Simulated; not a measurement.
The system is CrAgS2.

```
Ag Cr S
1.0
     1.74870    1.00961    6.82700
    -1.74870    1.00961    6.82700
     0.00000   -2.01922    6.82700
Ag Cr S
1 1 2
Cartesian
  0.0000 0.0000 17.2860
  0.0000 0.0000 0.0000
  0.0000 0.0000 5.4459
  0.0000 0.0000 14.9245
```

Base run:

* Program: an electronic-structure code
* Functional: LDA
* Potentials or basis: built-in PAW
* Cutoff: 420 eV (not typed: the program's choice for these potentials)
* k mesh: 9 × 9 × 9
* Occupations: gaussian, width 0.02 eV
* Spin: collinear spin, ferromagnetic start
* Starting moments: [0.0, 3.0, 0.0, 0.0] μB

Its results: band gap on the k mesh 0.43 eV, indirect (least direct gap 0.65 eV); pressure -7.1 GPa; net moment 3.00 μB per cell; site moments Ag +0.01; Cr +2.64; S -0.01, -0.05 μB; largest force 0.637 eV/Å.

Task: The run is repeated on the same cell with these changes: functional from LDA to PBE; occupations from gaussian, width 0.02 eV to gaussian, width 0.05 eV. What comes out?

Result: Band gap on the k mesh 0.75 eV, indirect (least direct gap 0.90 eV); pressure 1.1 GPa; net moment 3.00 μB per cell; site moments Ag +0.01; Cr +2.66; S -0.02, -0.06 μB; largest force 0.542 eV/Å.

Caveats: odd divisions of the mesh miss points on the zone boundary, where band edges often lie, so the gap on the mesh can be too wide; a cell with one magnetic atom can't hold antiferromagnetic order, which such compounds often take; the PAW data sets come from PBE, with cores solved anew for the run's functional, which leaves a small shift of forces and pressure (some runs).

A k mesh can miss the band edges.

Wall time of the runs with 4 atoms in the input: PBE single point, 24 s; LDA single point, 26 s. They ran on 2 threads of Arm Neoverse V2. Launch command: `dft run input.yaml --threads 2 --pin off --max-ram 5632MiB --backend cpu --events-out ev --progress --plain --runs-dir out`. The times give a sense of scale, and aren't a controlled comparison. The hosts were shared, and the program was a development build.
